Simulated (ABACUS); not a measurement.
The system is SmAg.

```
Sm Ag
1.0
     3.67300    0.00000    0.00000
     0.00000    3.67300    0.00000
     0.00000    0.00000    3.67300
Sm Ag
1 1
Direct
  0.50000 0.50000 0.50000
  0.00000 0.00000 0.00000
```

| Quantity | Value |
| --- | --- |
| Program | ABACUS 3.10.1 |
| Task | single point |
| Functional | PBE |
| Potentials or basis | PseudoDojo NC SR 0.4.1 PBE standard, lanthanides 3+ (f in core) |
| Cutoff | 1116 eV |
| Density cutoff | 4463 eV |
| Basis | plane waves |
| k mesh | 7 × 7 × 7 |
| Occupations | fermi-dirac, width 0.05 eV |
| Spin | collinear spin, ferromagnetic start |
| Starting moments | [1.0, 1.0] μB |

On this cell: largest force zero by symmetry; net moment 0.00 μB per cell; band gap on the k mesh none (metal or under the smearing width).

The same run follows on a disturbed copy (atoms moved at random, drawn with an rms of 0.05 Å):

```
CELL_PARAMETERS angstrom
3.67300 0.00000 0.00000
0.00000 3.67300 0.00000
0.00000 0.00000 3.67300
ATOMIC_POSITIONS crystal
Sm 0.49090 0.49019 0.51074
Ag 0.01087 0.02050 0.98588
```

Question: What changes?

Answer: The energy (extrapolated to zero smearing) moves by +17.8 meV/atom; largest force 0.442 eV/Å; net moment 0.00 μB per cell; band gap on the k mesh none (metal or under the smearing width).

Forces on the atoms (eV/Å):
```
Sm   0.203  0.303 -0.251
Ag  -0.203 -0.303  0.251
```

Caveats: the magnetic or orbital state may not be the lowest; all typed moments are zero, and the program then starts from 1 μB on every atom; spin-orbit coupling is left out, which moves the levels of the heavy elements; the 4f electrons are frozen in the core as for a trivalent ion, so they carry no moment and show no levels; there are fewer bands than atomic start orbitals, so a level may be missed at k points of high symmetry (some runs).

Cost: of two timed runs behind this (PBE single point; inputs of 2 atoms), the shorter took 15 s of wall time and the longer 1.8 min, on 4 MPI ranks of Intel Xeon Platinum 8488C (Sapphire Rapids). Launch command: `OMP_NUM_THREADS=1 mpirun -np 4 abacus > log`. The hosts were shared with other jobs, which can slow a run.
